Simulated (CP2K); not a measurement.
# YSe under changes of volume

One of the cells (23.186 Å³/atom); the others are scaled copies at fixed shape and fractional positions:

```
CELL_PARAMETERS angstrom
4.03263 0.00000 0.00000
2.01631 3.49236 0.00000
2.01631 1.16412 3.29263
ATOMIC_POSITIONS crystal
Y 0.50000 0.50000 0.50000
Se 0.00000 0.00000 0.00000
```

- Program: CP2K 2026.2
- Functional: PBE
- Potentials or basis: POTENTIAL_UZH Y GTH-PBE-q11, Se GTH-PBE-q6; TZVP-MOLOPT-PBE-GTH basis
- Density cutoff: 6123 eV
- k mesh: 8 × 8 × 8
- Occupations: fermi-dirac, width 0.05 eV
- Spin: no spin polarisation

```tsv
volume (Å³/atom)	energy over the lowest point (meV/atom)	pressure (GPa)
21.795	63.94	9.8
22.258	39.07	7.4
22.722	20.87	5.2
23.186	?	?
23.649	1.90	1.5
24.113	0.00	-0.1
24.577	2.49	-1.6
```

What does the run at 23.186 Å³/atom give?

Energy over the lowest point 8.68 meV/atom; pressure 3.2 GPa.

Worked out: A Birch-Murnaghan fit of order 3 (a polynomial in V^(-2/3)) to the other rows has its minimum at 24.07 Å³/atom with B0 = V·E''(V) = 79 GPa and B' = 4.4. It gives 8.67 meV/atom at 23.186 Å³/atom, against the run's 8.68, and -dE/dV = 3.2 GPa, against 3.2.

Energies are extrapolated to zero smearing.

Caveats: the basis of atomic orbitals isn't converged, which shifts pressures, moduli and gaps.

Timing: 7 timed runs behind this (PBE single point; inputs of 2 atoms) took 61 to 74 s of wall time each (median 68 s), on one thread of Arm Neoverse V1. Launch command: `OMP_NUM_THREADS=1 cp2k.psmp -i yse_eos.inp -o yse_eos.out`. The hosts were shared, so the times are rough.
